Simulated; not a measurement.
The system is SiC (Moissanite 3C).

```xyz
2
Lattice="0.0000 2.1790 2.1790 2.1790 0.0000 2.1790 2.1790 2.1790 0.0000" Properties=species:S:1:pos:R:3 pbc="T T T"
Si    0.0000    0.0000    0.0000
C     3.2685    3.2685    3.2685
```

Base run:

| Quantity | Value |
| --- | --- |
| Program | unnamed code |
| Functional | PBE |
| Potentials or basis | all-electron LAPW, scalar-relativistic |
| Cutoff | 349 eV (chosen from the basis error) |
| Basis error allowed | 0.001 eV/atom |
| k mesh | 10 × 10 × 10 |
| Occupations | fermi-dirac, width 0.05 eV |
| Spin | no spin polarisation |

Its results: band gap on the k mesh 1.36 eV, indirect (least direct gap 4.55 eV); pressure 3.3 GPa.

**Question.** After a change of settings the same cell gave: band gap on the k mesh 1.24 eV, indirect (least direct gap 4.45 eV); pressure -0.2 GPa. Which change was it?
A. occupations from fermi-dirac, width 0.05 eV to gaussian, width 0.022 eV
B. functional from PBE to r2SCAN
C. potentials or basis from all-electron LAPW, scalar-relativistic to all-electron PAW datasets made for the crystal; k mesh from 10 × 10 × 10 to 6 × 6 × 6
D. functional from PBE to PBEsol

**Answer.** D.

PBEsol binds more tightly than PBE, so the same cell stands under less pressure.

The runs don't all hold the same shells in valence.

Wall-clock times with 2 atoms in the input: PBE single point (3 runs), 4.3 to 7.8 s each; PBEsol band structure, 10 s; PBE band structure, 11 s; r2SCAN band structure, 20 s. They ran on one thread of Arm Neoverse N1 or Arm Neoverse V1. The times give a sense of scale, and aren't a controlled comparison. The hosts were shared, so the times are rough. The program was a development build.
